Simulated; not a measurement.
# Sn: lattice vibrations and screening, part 3 of 3

Aim: for Sn, find the equilibrium cell, relax to small forces and stress and get the zone-centre modes.

DFT r2SCAN, scalar-relativistic, plane waves, PAW. Earlier steps stand in the parts before.

## (4) Relaxing to 0.001 eV/Å, with the smearing for a metal

Response runs need a geometry at rest under their own mesh and occupations; hence this stricter relaxation.

Input file input.yaml:

```yaml
crystal:
  lattice:
    - [-2.9428117201, 2.9428117201, 1.5920463845]
    - [2.9428117201, -2.9428117201, 1.5920463845]
    - [2.9428117201, 2.9428117201, -1.5920463845]
  atoms:
    - { symbol: Sn, position: [0.0, 0.0, 0.0] }
    - { symbol: Sn, position: [0.75, 0.25, 0.5] }
basis:
  ecutwfc: 500
kpoints:
  mp_grid: { grid: [16, 16, 16] }
hamiltonian:
  xc: r2scan
scf:
  occupations: { method: fermi_dirac, width: 0.15 }
output:
  forces: true
  stress: true
  eigenvalues: true
relax:
  adjacent_minimum: "off"
  f_tol: 0.001
  max_steps: 60
  cell: { stress_tol: 0.01 }
```

Started as:

```bash
dft run input.yaml --threads 2 --pin off --max-ram 5120MiB --backend cpu --events-out ev --progress --plain --runs-dir out
```

Standard output:

```text
Warning: RAYON_NUM_THREADS=2 ignored (pool sized by the plan → 2); use --threads N
Engine: dft, x86_64-unknown-linux-gnu
Pseudopotentials: kind: paw
Pseudopotential: Sn, paw, valence charge 14, recommended cutoff 500 eV (meta_gga), Sn.paw
Functional definition: r2SCAN
  parameter k0 = 0.174
  parameter k1 = 0.065
  parameter a1 = 4.9479
  exchange = r2scan_x(k0 = k0, k1 = k1, a1 = a1)
  correlation = r2scan_c
Crystal: 2 atoms, lattice volume = 55.149 Å³
Basis set: ecut = 500 eV, 1389 PW (Γ), exchange–correlation on 144×144×144 points (64 copies of the dense FFT grid, shifted against one another)
Bands: 18, of which v1, the nominal top of the filled ones, is band 14 counted from 1 (13 counted from 0)
Symmetry: 16 space group operations
Space group: I41/amd (ITA 141), of the structure as read, at distance tolerance 3.8e-5 Å
k-points: 349 of 4096
Non-local potential: Sn, projectors of the file, l = 0: 2, l = 1: 2, l = 2: 2, l = 3: 2
PAW form: soft (Blöchl's): semilocal exchange-correlation on the pseudo side does not see the compensation charge
PAW frozen core: Sn, regenerated for the run's functional (the file was generated under x = pbe(κ = 0.804, μ = 0.2195149727645171), c = pbe(β = 0.06672455060314922))
PAW one-centre angular grid: Sn, 590 points (default); XC on 249 of its mesh's 2787 points in the sphere
Initial density: superposition of atomic densities (neutral atoms: chi_scale 0, normalization atom), corrected by the library's trained network
Initial wavefunctions: pseudopotential atomic-orbital guess
Functional: x = r2scan, c = r2scan; τ floored in thin density (d = 2e-4 eV/Å³)
SCF iter   1: F=—  HF=-12077.045169 eV  |F-HF|=—  |Δ(HF+E_count)|=         —  Δρ=5.38e-3  dr2=6.83e-3  dr2_τ=1.59e-3  ethr=1.77e-3  ⟨swp⟩=5.4  Hψ=30743  notcnv=0
preconditioner: auto → Kerker (q_TF=auto, 2.437 Å⁻¹)  [metal: Δε(μ)=0.016 eV  Ē_g=21.096 eV  σ=0.150 eV  W_gap=0.03  n_scr=16 (ndim 8)  ℏωp=26.5 eV  f_vac=0.000  D(μ)=0.86/eV (n_scr^D=4)]
SCF iter   2: F=—  HF=-12077.064061 eV  |F-HF|=—  |Δ(HF+E_count)|=   1.89e-2  Δρ=2.74e-3  dr2=2.09e-3  dr2_τ=3.94e-5  ethr=2.44e-5  ⟨swp⟩=2.2  Hψ=12897  notcnv=0
SCF iter   3: F=—  HF=-12077.064849 eV  |F-HF|=—  |Δ(HF+E_count)|=   7.88e-4  Δρ=7.94e-4  dr2=2.57e-4  dr2_τ=8.92e-6  ethr=7.46e-6  ⟨swp⟩=2.0  Hψ=7690  notcnv=0
SCF iter   4: F=—  HF=-12077.064914 eV  |F-HF|=—  |Δ(HF+E_count)|=   6.51e-5  Δρ=1.82e-4  dr2=2.05e-5  dr2_τ=1.44e-7  ethr=9.19e-7  ⟨swp⟩=2.1  Hψ=11202  notcnv=0
SCF iter   5: F=—  HF=-12077.064926 eV  |F-HF|=—  |Δ(HF+E_count)|=   1.19e-5  Δρ=6.62e-5  dr2=2.60e-6  dr2_τ=4.31e-8  ethr=7.30e-8  ⟨swp⟩=2.0  Hψ=7621  notcnv=0
SCF iter   6: F=—  HF=-12077.064927 eV  |F-HF|=—  |Δ(HF+E_count)|=   1.40e-6  Δρ=1.72e-5  dr2=1.37e-7  dr2_τ=4.56e-9  ethr=9.30e-9  ⟨swp⟩=3.0  Hψ=11926  notcnv=0
SCF iter   7: F=-12077.064927 eV  HF=-12077.064927 eV  |F-HF|=2.39e-9  |Δ(HF+E_count)|=   1.06e-7  Δρ=3.42e-6  dr2=5.66e-9  dr2_τ=5.94e-11  ethr=3.57e-10  ⟨swp⟩=5.2  Hψ=25079  notcnv=0
SCF 1 converged in 7 iterations: F = -12077.064927 eV  dr2 = 5.66e-9
relax step   1: F+E_penalty+E_count = -12077.06492728 eV  Δ(F+E_penalty+E_count) = +0.000e0 eV  max|allowed force component| = 3.469e-18 eV/Å  Δτ_max = 0.0000 Å  P = +0.114 GPa  Ω = 55.149 Å³  (7 SCF iters, dr2 threshold 1.00e-7 eV, accepted)
Crystal: 2 atoms, lattice volume = 55.316 Å³
Initial density: handed on by an earlier stage of this run
Initial wavefunctions: those handed on with the density
iter 1 solved again at ethr=1.53e-8 eV; its pass at ethr=3.10e-3 eV (dr2=4.29e-6 eV) is discarded
SCF iter   1: F=—  HF=-12077.064790 eV  |F-HF|=—  |Δ(HF+E_count)|=         —  Δρ=5.66e-5  dr2=1.58e-6  dr2_τ=4.50e-5  ethr=1.53e-8  ⟨swp⟩=3.0  Hψ=37412  notcnv=0
preconditioner: auto → Kerker (q_TF=auto, 2.436 Å⁻¹)  [metal: Δε(μ)=0.010 eV  Ē_g=21.030 eV  σ=0.150 eV  W_gap=0.02  n_scr=16 (ndim 8)  ℏωp=26.4 eV  f_vac=0.000  D(μ)=0.86/eV (n_scr^D=4)]
SCF iter   2: F=—  HF=-12077.064962 eV  |F-HF|=—  |Δ(HF+E_count)|=   1.72e-4  Δρ=6.25e-5  dr2=1.59e-6  dr2_τ=8.47e-9  ethr=5.63e-9  ⟨swp⟩=3.0  Hψ=12240  notcnv=0
SCF iter   3: F=—  HF=-12077.064962 eV  |F-HF|=—  |Δ(HF+E_count)|=   5.59e-7  Δρ=3.44e-5  dr2=5.18e-7  dr2_τ=4.43e-9  ethr=5.63e-9  ⟨swp⟩=1.0  Hψ=6282  notcnv=0
SCF iter   4: F=-12077.064963 eV  HF=-12077.064962 eV  |F-HF|=1.10e-8  |Δ(HF+E_count)|=   2.67e-7  Δρ=5.87e-6  dr2=2.06e-8  dr2_τ=2.13e-10  ethr=1.63e-10  ⟨swp⟩=4.2  Hψ=29669  notcnv=0
SCF 2 converged in 4 iterations: F = -12077.064963 eV  dr2 = 2.06e-8
relax step   2: F+E_penalty+E_count = -12077.06496250 eV  Δ(F+E_penalty+E_count) = -3.522e-5 eV  max|allowed force component| = 1.388e-17 eV/Å  Δτ_max = 0.0000 Å  P = -0.050 GPa  Ω = 55.316 Å³  energy of the carried Pulay correction = -4.072e-6 eV  (4 SCF iters, dr2 threshold 4.56e-8 eV, accepted)
Crystal: 2 atoms, lattice volume = 55.267 Å³
iter 1 solved again at ethr=1.03e-9 eV; its pass at ethr=3.10e-3 eV (dr2=2.89e-7 eV) is discarded
SCF iter   1: F=—  HF=-12077.064957 eV  |F-HF|=—  |Δ(HF+E_count)|=         —  Δρ=1.14e-5  dr2=3.36e-8  dr2_τ=3.69e-6  ethr=1.03e-9  ⟨swp⟩=3.0  Hψ=37399  notcnv=0
preconditioner: auto → Kerker (q_TF=auto, 2.436 Å⁻¹)  [metal: Δε(μ)=0.006 eV  Ē_g=21.033 eV  σ=0.150 eV  W_gap=0.01  n_scr=16 (ndim 8)  ℏωp=26.4 eV  f_vac=0.000  D(μ)=0.86/eV (n_scr^D=4)]
SCF iter   2: F=—  HF=-12077.064971 eV  |F-HF|=—  |Δ(HF+E_count)|=   1.41e-5  Δρ=1.42e-5  dr2=6.26e-8  dr2_τ=4.03e-10  ethr=1.20e-10  ⟨swp⟩=3.0  Hψ=12899  notcnv=0
SCF iter   3: F=—  HF=-12077.064971 eV  |F-HF|=—  |Δ(HF+E_count)|=   2.82e-8  Δρ=8.29e-6  dr2=2.30e-8  dr2_τ=1.73e-10  ethr=1.20e-10  ⟨swp⟩=1.0  Hψ=6287  notcnv=0
SCF iter   4: F=-12077.064972 eV  HF=-12077.064972 eV  |F-HF|=1.23e-9  |Δ(HF+E_count)|=   1.31e-8  Δρ=2.04e-6  dr2=1.93e-9  dr2_τ=1.54e-11  ethr=2.69e-11  ⟨swp⟩=3.3  Hψ=20921  notcnv=0
SCF 3 converged in 4 iterations: F = -12077.064972 eV  dr2 = 1.93e-9
relax step   3: F+E_penalty+E_count = -12077.06497151 eV  Δ(F+E_penalty+E_count) = -9.008e-6 eV  max|allowed force component| = 6.072e-18 eV/Å  Δτ_max = 0.0000 Å  P = -0.002 GPa  Ω = 55.267 Å³  energy of the carried Pulay correction = -2.873e-6 eV  (4 SCF iters, dr2 threshold 7.53e-9 eV, accepted)
Initial wavefunctions: pseudopotential atomic-orbital guess (no wavefunctions were taken with the density)
iter 1 solved again at ethr=1.40e-7 eV; its pass at ethr=3.10e-3 eV (dr2=3.92e-5 eV) is discarded
SCF iter   1: F=—  HF=-12077.064975 eV  |F-HF|=—  |Δ(HF+E_count)|=         —  Δρ=2.24e-6  dr2=2.31e-9  dr2_τ=1.81e-10  ethr=1.40e-7  ⟨swp⟩=2.9  Hψ=46214  notcnv=0
eigensolver tolerance schedule: the retry pair's looser diagonalisation over-reported the residual by 16923.50 of it (diagonalisation noise at 3.23 of the residual, at the tolerance the schedule requests for it); recorded, not acted on — ethr = c·dr2/N_el stays at c = 1.0e-1
preconditioner: auto → Kerker (q_TF=auto, 2.436 Å⁻¹)  [metal: Δε(μ)=0.009 eV  Ē_g=21.034 eV  σ=0.150 eV  W_gap=0.02  n_scr=16 (ndim 8)  ℏωp=26.4 eV  f_vac=0.000  D(μ)=0.86/eV (n_scr^D=4)]
SCF iter   2: F=—  HF=-12077.064975 eV  |F-HF|=—  |Δ(HF+E_count)|=   2.59e-7  Δρ=1.54e-6  dr2=9.95e-10  dr2_τ=3.05e-11  ethr=8.26e-12  ⟨swp⟩=3.6  Hψ=15724  notcnv=0
SCF iter   3: F=—  HF=-12077.064975 eV  |F-HF|=—  |Δ(HF+E_count)|=  4.57e-10  Δρ=8.04e-7  dr2=3.25e-10  dr2_τ=4.31e-12  ethr=3.55e-12  ⟨swp⟩=1.0  Hψ=6287  notcnv=0
SCF iter   4: F=—  HF=-12077.064975 eV  |F-HF|=—  |Δ(HF+E_count)|=  2.38e-10  Δρ=1.72e-7  dr2=1.24e-11  dr2_τ=4.03e-13  ethr=1.16e-12  ⟨swp⟩=2.0  Hψ=7707  notcnv=0
SCF iter   5: F=-12077.064975 eV  HF=-12077.064975 eV  |F-HF|=7.28e-12  |Δ(HF+E_count)|=  9.09e-12  Δρ=3.09e-8  dr2=6.70e-13  dr2_τ=1.17e-14  ethr=1.00e-12  ⟨swp⟩=4.3  Hψ=30670  notcnv=0
SCF 4 converged in 5 iterations: F = -12077.064975 eV  dr2 = 6.70e-13
relax step   4: F+E_penalty+E_count = -12077.06497451 eV  Δ(F+E_penalty+E_count) = -2.998e-6 eV  max|allowed force component| = 6.939e-18 eV/Å  Δτ_max = 0.0000 Å  P = -0.002 GPa  Ω = 55.267 Å³  stress off target by 8.64e-3 GPa  SCF on the basis re-selected at this cell (its energy is not comparable with the rows above)  (5 SCF iters)
basis re-selected at this cell: Δ(F+E_penalty+E_count) = -2.998e-6 eV, ΔP = +0.000 GPa vs the last step (what re-selecting the basis moved, of the pressure what is left beyond the Pulay correction that the steps carried, after the strain that the cell walked since its last selection, with what the two solves' SCF thresholds leave and, on support functions, any second-order correction that the steps lacked; it is no measure of the basis error at this ecutwfc). This SCF's stress stands 8.64e-3 GPa from its target on what of the cell is left free (relax.cell.stress_tol is 1.00e-2 GPa) and its largest allowed force component is 6.94e-18 eV/Å (relax.f_tol is 1.00e-3 eV/Å): within both
SCF converged after 5 iterations
Free energy (F): -12077.064975 eV
Harris-Foulkes:  -12077.064975 eV  (|F-HF|=7.28e-12)
Internal energy: -12077.000512 eV  (E = F + TS)
E sigma→0 (E₀):  -12077.032743 eV
Entropy (-TS):   -0.064462 eV (-32.231 meV/atom)
Fermi energy:    10.401651 eV
--- Per-component energies (eV) ---
  E_band       = -189.267868
  E_kinetic    = 372.505409
  E_local      = -1725.835872  (includes V_loc(G=0)·N_el)
  E_nonlocal   = -65.654531
  E_hartree    = 1076.410508
  E_xc         = -749.231056
  E_vxc        = -208.812087  (∫ρ·V_xc dr)
  E_paw        = -8318.418649  (= ΣΔE_a)
  E_vpaw       = -727.569094  (= ΣTr[D̂ρ^β])
  E_aug_tail   = -0.000001  (compensation charges beyond the density's cutoff)
  E_vtau       = 13.277323  (kinetic-family band-sum trace: ∫τ·v_τ [+ j·A + Jᵃ·Aᵃ] dr)
  E_ewald      = -2668.246961
  E_core_change = 1.470640  (= ΣΔE_core)
  E_smearing   = -0.064462  (= −TS)
  E_closure    = 0.000000  (closes the sum)
  Σ components = -12077.064975   (vs F -12077.064975, Δ=0.00e0)
--- Forces (eV/Å), atoms counted from 1 ---
  atom   1  Sn     0.00000000    -0.00000000     0.00000000
  atom   2  Sn    -0.00000000    -0.00000000     0.00000000
  max |Σ_I F_I| component: 4.16e-17 eV/Å
--- Stress (GPa, compression-positive) ---
        0.002025      -0.000000       0.000000
       -0.000000       0.002025       0.000000
        0.000000      -0.000000      -0.008644
  P = ⅓ Tr σ = -0.0015 GPa (-0.015 kbar)
--- Band table (eV; the first three rows and the last of 349) ---
  k-point 0: bands = ["-11.9828", "-11.9064", "-11.8543", "-11.8525", "-11.6897", "-11.6897", "-11.6805", "-11.6805", "-11.5944", "-11.4844", "-1.1251", "6.6159", "8.2658", "8.2658", "13.7570", "16.7999", "16.7999", "17.6282"]
  k-point 1: bands = ["-11.9795", "-11.9070", "-11.8545", "-11.8515", "-11.6913", "-11.6880", "-11.6797", "-11.6794", "-11.5963", "-11.4878", "-1.0888", "6.2568", "8.3091", "8.5630", "13.9187", "16.3956", "16.5974", "17.6749"]
  k-point 2: bands = ["-11.9697", "-11.9084", "-11.8600", "-11.8435", "-11.6961", "-11.6834", "-11.6774", "-11.6758", "-11.6021", "-11.4976", "-0.9799", "5.5394", "8.4387", "9.1023", "14.3957", "15.6304", "16.0845", "17.5469"]
  k-point 348: bands = ["-11.9177", "-11.9177", "-11.7177", "-11.7177", "-11.7047", "-11.7047", "-11.6869", "-11.6869", "-11.6763", "-11.6763", "2.5400", "2.5400", "5.4665", "5.4665", "15.8346", "15.8346", "20.0616", "20.0616"]
--- Relaxed structure (3 steps of the walk, 3 accepted, 1 SCFs on fresh bases) ---
  F+E_penalty+E_count = -12077.06497451 eV   max|allowed force component| = 6.939e-18 eV/Å   (the final SCF, on the basis selected at the relaxed cell)
  cell:  # Å, volume = 55.2670 Å³
    - [-2.945592460647406, 2.945592460647406, 1.5924303862025364]
    - [2.945592460647406, -2.945592460647406, 1.5924303862025364]
    - [2.945592460647406, 2.945592460647406, -1.5924303862025364]
  atoms:
    - { symbol: Sn, position: [5.1129087150753875e-37, -1.9416883351936608e-72, 5.1129087150753875e-37] }
    - { symbol: Sn, position: [0.75, 0.25, 0.5] }
```

It took 87 s on 2 threads of Intel Xeon Platinum 8259CL at 2.50GHz (Skylake/Cascade Lake), shared host; peak memory 0.93 GiB.

The steps of the relaxation:

```csv
step,E - E(step 1) (eV/cell),largest force component (eV/Å),pressure (GPa),volume (Å³)
1,0.0000,0.0000,0.11,55.15
2,0.0000,0.0000,-0.05,55.32
3,0.0000,0.0000,0.00,55.27
4,0.0000,0.0000,0.00,55.27
```

Step 1 is the start. Step 4 repeats the geometry before it on a plane-wave basis chosen anew for that cell, so its energy need not be comparable with the rows above.

Lengths and angles in the start's conventional setting:

|  | before | after | change |
| --- | --- | --- | --- |
| a (Å) | 5.886 | 5.891 | +0.1 % |
| b (Å) | 5.886 | 5.891 | +0.1 % |
| c (Å) | 3.184 | 3.185 | 0.0 % |
| volume (Å³/atom) | 27.57 | 27.63 | +0.2 % |
| shortest distance (Å) | 3.049 | 3.051 | +0.1 % |
| space group (0.01 Å) | I4_1/amd | I4_1/amd | same |

The run keeps the 16 symmetry operations of the start, so it could not have lowered the symmetry.

## (5) Linear response at Γ

Input file input.yaml:

```yaml
crystal:
  lattice:
    - [-2.9455924606, 2.9455924606, 1.5924303862]
    - [2.9455924606, -2.9455924606, 1.5924303862]
    - [2.9455924606, 2.9455924606, -1.5924303862]
  atoms:
    - { symbol: Sn, position: [0.0, 0.0, 0.0] }
    - { symbol: Sn, position: [0.75, 0.25, 0.5] }
basis:
  ecutwfc: 500
kpoints:
  mp_grid: { grid: [16, 16, 16] }
hamiltonian:
  xc: r2scan
scf:
  occupations: { method: fermi_dirac, width: 0.15 }
output:
  eigenvalues: true
phonons:
  method: dfpt
  eigenvectors: true
```

Started as:

```bash
dft run input.yaml --threads 2 --pin off --max-ram 5120MiB --backend cpu --events-out ev --progress --plain --runs-dir out
```

Standard output:

```text
Warning: RAYON_NUM_THREADS=2 ignored (pool sized by the plan → 2); use --threads N
[... 9 set-up lines as earlier in the session ...]
Crystal: 2 atoms, lattice volume = 55.267 Å³
Basis set: ecut = 500 eV, 1389 PW (Γ), exchange–correlation on 180×180×180 points (125 copies of the dense FFT grid, shifted against one another)
Bands: 18, of which v1, the nominal top of the filled ones, is band 14 counted from 1 (13 counted from 0)
[... 1 set-up line as earlier in the session ...]
k-points: 1098 of 4096 (irreducible under 2 space group operations, time reversal used)
[... 7 set-up lines as earlier in the session ...]
SCF iter   1: F=—  HF=-12077.045602 eV  |F-HF|=—  |Δ(HF+E_count)|=         —  Δρ=5.34e-3  dr2=6.74e-3  dr2_τ=1.58e-3  ethr=1.77e-3  ⟨swp⟩=5.3  Hψ=96484  notcnv=0
preconditioner: auto → Kerker (q_TF=auto, 2.436 Å⁻¹)  [metal: Δε(μ)=0.015 eV  Ē_g=21.088 eV  σ=0.150 eV  W_gap=0.03  n_scr=16 (ndim 8)  ℏωp=26.4 eV  f_vac=0.000  D(μ)=0.86/eV (n_scr^D=4)]
SCF iter   2: F=—  HF=-12077.064258 eV  |F-HF|=—  |Δ(HF+E_count)|=   1.87e-2  Δρ=2.75e-3  dr2=2.11e-3  dr2_τ=3.88e-5  ethr=2.41e-5  ⟨swp⟩=2.5  Hψ=43695  notcnv=0
SCF iter   3: F=—  HF=-12077.065044 eV  |F-HF|=—  |Δ(HF+E_count)|=   7.86e-4  Δρ=7.63e-4  dr2=2.42e-4  dr2_τ=8.18e-6  ethr=7.54e-6  ⟨swp⟩=2.0  Hψ=24211  notcnv=0
SCF iter   4: F=—  HF=-12077.065103 eV  |F-HF|=—  |Δ(HF+E_count)|=   5.92e-5  Δρ=1.80e-4  dr2=1.96e-5  dr2_τ=1.51e-7  ethr=8.64e-7  ⟨swp⟩=2.2  Hψ=35177  notcnv=0
SCF iter   5: F=—  HF=-12077.065114 eV  |F-HF|=—  |Δ(HF+E_count)|=   1.08e-5  Δρ=6.48e-5  dr2=2.57e-6  dr2_τ=3.63e-8  ethr=6.99e-8  ⟨swp⟩=2.0  Hψ=23839  notcnv=0
SCF iter   6: F=—  HF=-12077.065115 eV  |F-HF|=—  |Δ(HF+E_count)|=   1.67e-6  Δρ=1.56e-5  dr2=1.11e-7  dr2_τ=3.40e-9  ethr=9.19e-9  ⟨swp⟩=3.0  Hψ=37647  notcnv=0
SCF iter   7: F=—  HF=-12077.065115 eV  |F-HF|=—  |Δ(HF+E_count)|=   9.47e-8  Δρ=3.03e-6  dr2=4.53e-9  dr2_τ=4.65e-11  ethr=3.96e-10  ⟨swp⟩=3.0  Hψ=37738  notcnv=0
SCF iter   8: F=—  HF=-12077.065115 eV  |F-HF|=—  |Δ(HF+E_count)|=   3.58e-9  Δρ=3.17e-7  dr2=5.07e-11  dr2_τ=6.24e-13  ethr=1.62e-11  ⟨swp⟩=2.0  Hψ=35298  notcnv=0
SCF iter   9: F=-12077.065115 eV  HF=-12077.065115 eV  |F-HF|=7.28e-12  |Δ(HF+E_count)|=  9.82e-11  Δρ=9.73e-8  dr2=5.89e-12  dr2_τ=5.57e-14  ethr=1.00e-12  ⟨swp⟩=6.3  Hψ=87123  notcnv=0
SCF 1 converged in 9 iterations: F = -12077.065115 eV  dr2 = 5.89e-12
DFPT response loops at Γ: preconditioner auto → Kerker (q_TF=auto, 2.436 Å⁻¹) (partly filled bands, converged f_vac=0.000); β = 1.00, the filter's whole step (`scf.mixing.beta` (0.50) is not read by the response loops under this deck's `scf.mixing.preconditioner`; to damp them name `kerker` or `kerker_dos`, under which they read `scf.mixing.beta`, and type it under 1.00, their step now; both keys bind the ground state too); Broyden in place of MSR1
SCF converged after 9 iterations
Free energy (F): -12077.065115 eV
Harris-Foulkes:  -12077.065115 eV  (|F-HF|=7.28e-12)
Internal energy: -12077.000653 eV  (E = F + TS)
E sigma→0 (E₀):  -12077.032884 eV
Entropy (-TS):   -0.064462 eV (-32.231 meV/atom)
Fermi energy:    10.401660 eV
--- Per-component energies (eV) ---
  E_band       = -189.267632
  E_kinetic    = 372.505330
  E_local      = -1725.835843  (includes V_loc(G=0)·N_el)
  E_nonlocal   = -65.654494
  E_hartree    = 1076.410559
  E_xc         = -749.231164
  E_vxc        = -208.812017  (∫ρ·V_xc dr)
  E_paw        = -8318.418720  (= ΣΔE_a)
  E_vpaw       = -727.569164  (= ΣTr[D̂ρ^β])
  E_aug_tail   = -0.000001  (compensation charges beyond the density's cutoff)
  E_vtau       = 13.277418  (kinetic-family band-sum trace: ∫τ·v_τ [+ j·A + Jᵃ·Aᵃ] dr)
  E_ewald      = -2668.246961
  E_core_change = 1.470640  (= ΣΔE_core)
  E_smearing   = -0.064462  (= −TS)
  E_closure    = 0.000000  (closes the sum)
  Σ components = -12077.065115   (vs F -12077.065115, Δ=0.00e0)
--- Band table (eV; the first three rows and the last of 1098) ---
  k-point 0: bands = ["-11.9828", "-11.9064", "-11.8543", "-11.8525", "-11.6897", "-11.6897", "-11.6805", "-11.6805", "-11.5944", "-11.4844", "-1.1251", "6.6159", "8.2658", "8.2658", "13.7570", "16.7999", "16.7999", "17.6282"]
  k-point 1: bands = ["-11.9795", "-11.9070", "-11.8545", "-11.8515", "-11.6913", "-11.6880", "-11.6797", "-11.6793", "-11.5963", "-11.4878", "-1.0888", "6.2568", "8.3091", "8.5630", "13.9187", "16.3957", "16.5974", "17.6749"]
  k-point 2: bands = ["-11.9697", "-11.9084", "-11.8600", "-11.8435", "-11.6961", "-11.6834", "-11.6774", "-11.6758", "-11.6021", "-11.4976", "-0.9799", "5.5394", "8.4387", "9.1023", "14.3957", "15.6304", "16.0845", "17.5469"]
  k-point 1097: bands = ["-11.9177", "-11.9177", "-11.7177", "-11.7177", "-11.7047", "-11.7047", "-11.6869", "-11.6869", "-11.6763", "-11.6763", "2.5400", "2.5400", "5.4665", "5.4665", "15.8346", "15.8346", "20.0616", "20.0616"]
--- Phonons (Γ-DFPT): 2 representative perturbations + reference, on 1098 of 4096 k-points (Σ response iterations 15) ---
  k mesh reduced under 2 symmetry operations, with k and −k counted as one. Each operation leaves every solved perturbation unchanged. A smaller set is not considered because the functional reads the kinetic-energy density
  ASR residual: 1.372e-4 → 0.000e0 eV/Å²; symmetrization residual: 1.954e-8 eV/Å²
  ASR residual per site (eV/Å²): 1.37e-4 1.37e-4
  Γ frequencies (cm⁻¹): 0.00 0.00 0.00 47.54 123.92 123.92
  non-analytic LO–TO correction: not included (Born effective charges unavailable; polar crystals: no LO–TO splitting at Γ)
```

Wall time 18 min (2 threads of Intel Xeon Platinum 8259CL at 2.50GHz (Skylake/Cascade Lake), shared host); peak memory 4.4 GiB.

Optical levels at the zone centre, without the three acoustic modes (i: imaginary):

| cm⁻¹ | meV | modes |
| --- | --- | --- |
| 48 | 5.9 | 1 |
| 124 | 15.4 | 2 |

Displacements in the lowest optical mode (48 cm⁻¹), eigenvector over the root of the mass, scaled so that the longest move is 1.

| atom | x | y | z |
| --- | --- | --- | --- |
| Sn1 | 0.00 | 0.00 | 1.00 |
| Sn2 | 0.00 | 0.00 | -1.00 |

Displacements in the highest mode (124 cm⁻¹), eigenvector over the root of the mass, scaled so that the longest move is 1. It is one member of a degenerate level, so its direction within the level is arbitrary.

| atom | x | y | z |
| --- | --- | --- | --- |
| Sn1 | 1.00 | 0.00 | 0.00 |
| Sn2 | -1.00 | 0.00 | 0.00 |

## (6) Outcome

This closing draws on all 3 parts. Changes of volume or cell count from the first structure of part 1.

```
                   quantity                                                                      value
relaxed cell (conventional)  a = 5.891 Å, b = 5.891 Å, c = 3.185 Å, α = 90.00°, β = 90.00°, γ = 90.00°
       space group (0.01 Å)                                                         I4_1/amd (No. 141)
                     volume                                                              27.63 Å³/atom
         optical modes at Γ                                                             48 to 124 cm⁻¹
```

In words: Relaxation raised the volume by 1.7 %. Against the measured lattice constant a of Sn, 5.8315 Å (a printed reference work, data compilation), the calculated 5.891 Å is off by +1.0 %. Measured lattice constant c of Sn: 3.182 Å (quoted in “Diffuse scattering in metallic tin polymorphs”, 2013, arxiv:1310.3080). This calculation gives 3.185 Å (+0.1 %). That is the cell relaxed with r2SCAN, without thermal expansion or zero-point motion. No zone-centre mode is imaginary. That tests stability at Γ alone. For a metal these values are sensitive to the k mesh.
